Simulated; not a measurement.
Here is a calculation.

The input input.yaml:

```yaml
crystal:
  lattice:
    - [2.815536182, 0.0, 0.0]
    - [-1.407768091, 2.4383258589, 0.0]
    - [0.0, 0.0, 4.23091597]
  atoms:
    - { symbol: Cr, position: [0.3333333333, 0.6666666667, 0.7532927], spin: 1.5 }
    - { symbol: Cr, position: [0.6666666667, 0.3333333333, 0.2467073], spin: 1.5 }
    - { symbol: C, position: [0.0, 0.0, 0.5] }
hamiltonian:
  xc: pbesol
  pseudopotentials: { kind: paw }
magnetization:
  spin_polarized: true
  initial_magnetization: 3.0
  spin_locking: { lock_magnetization: hard }
kpoints:
  mp_grid: { grid: [9, 9, 5] }
scf:
  occupations: { method: fermi_dirac, width: 0.05 }
  lower_state_search: "off"
output:
  forces: true
  stress: true
  eigenvalues: true
```

Potentials or basis: built-in PAW.

The run is started by

```sh
$ dft run input.yaml --threads 2 --pin off --max-ram 5632MiB --backend cpu --events-out ev --progress --plain --runs-dir out
```

Task: Estimate the largest force.

Result: 0.133 eV/Å.

Task: Estimate the pressure.

Result: 10.3 GPa.

Stress tensor (GPa, compression positive):
```
 6.29  0.00  0.00
 0.00  6.29  0.00
 0.00  0.00 18.26
```

Caveat: the total moment is fixed, so each spin has its own Fermi level; the PAW data sets come from PBE, with cores solved anew for the run's functional, which leaves a small shift of forces and pressure; the thresholds are loose for stress.

Run time: the PBEsol single point behind this (3 atoms in its input) took 1.8 s of wall time on 2 threads of AMD EPYC 7R13 (Zen 3), with a peak memory of 0.37 GiB. The host was shared with other jobs. The program was a development build.
